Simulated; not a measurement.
Two runs on AgO

The cell comes from COD entry 1509488, which wasn't checked; take it as a given geometry.

First run: DFT, PBE, all-electron LAPW, scalar-relativistic.

Command: `dft run input.yaml --threads 1 --pin off --max-ram 4096MiB --backend cpu --events-out ev --progress --plain --runs-dir out` The run took 2.7 min on 1 thread of Arm Neoverse V2, with other jobs on the host, peak memory 1.1 GiB.

```yaml
crystal:
  lattice:
    - [2.926, -1.739, 0.0]
    - [2.926, 1.739, 0.0]
    - [-1.65238, 0.0, 5.24067]
  atoms:
    - { symbol: Ag, position: [0.0, 0.5, 0.0] }
    - { symbol: Ag, position: [0.5, 0.0, 0.5] }
    - { symbol: O, position: [0.916, 0.084, 0.25] }
    - { symbol: O, position: [0.084, 0.916, 0.75] }
kpoints:
  mp_grid: { grid: [9, 9, 5] }
  band_path:
    path:
      - [0.0, 0.0, 0.0]
      - [-0.3470848968, 0.3470848968, 0.0]
      - [-0.6529151032, -0.3470848968, 0.0]
      - [-0.5, -0.5, 0.0]
      - [0.0, 0.0, 0.0]
      - [-0.5, -0.5, 0.5]
      - [-0.6840058497, -0.3159941503, 0.5]
      - [-0.3159941503, 0.3159941503, 0.5]
      - [0.0, 0.0, 0.5]
    npoints: 14
scf:
  occupations: { method: fermi_dirac, width: 0.02 }
hamiltonian:
  xc: pbe
  pseudopotentials: { kind: all_electron, lapw: { basis_error: 0.001 } }
output:
  forces: true
  stress: true
  eigenvalues: true
  fatbands: true
  populations: true
  dos: { projected: true, de: 0.2, e_range: [-14, 8] }
```

Result: converged; pressure 4.68 GPa; largest force 0.711 eV/Å; no gap on the k mesh; 8 SCF iterations.

The input is then changed:

```diff
@@ -24,5 +24,5 @@
     npoints: 14
 scf:
-  occupations: { method: fermi_dirac, width: 0.02 }
+  occupations: { method: fermi_dirac, width: 0.05 }
 hamiltonian:
   xc: pbe
@@ -32,6 +32,4 @@
   stress: true
   eigenvalues: true
-  fatbands: true
   populations: true
-  dos: { projected: true, de: 0.2, e_range: [-14, 8] }
```

(1) Predict the outcome of the changed run.

Results:

(1) It converged; energy at zero smearing +0.1 meV/atom from the first run; pressure 4.70 GPa; largest force 0.712 eV/Å; no gap on the k mesh; 8 SCF iterations.
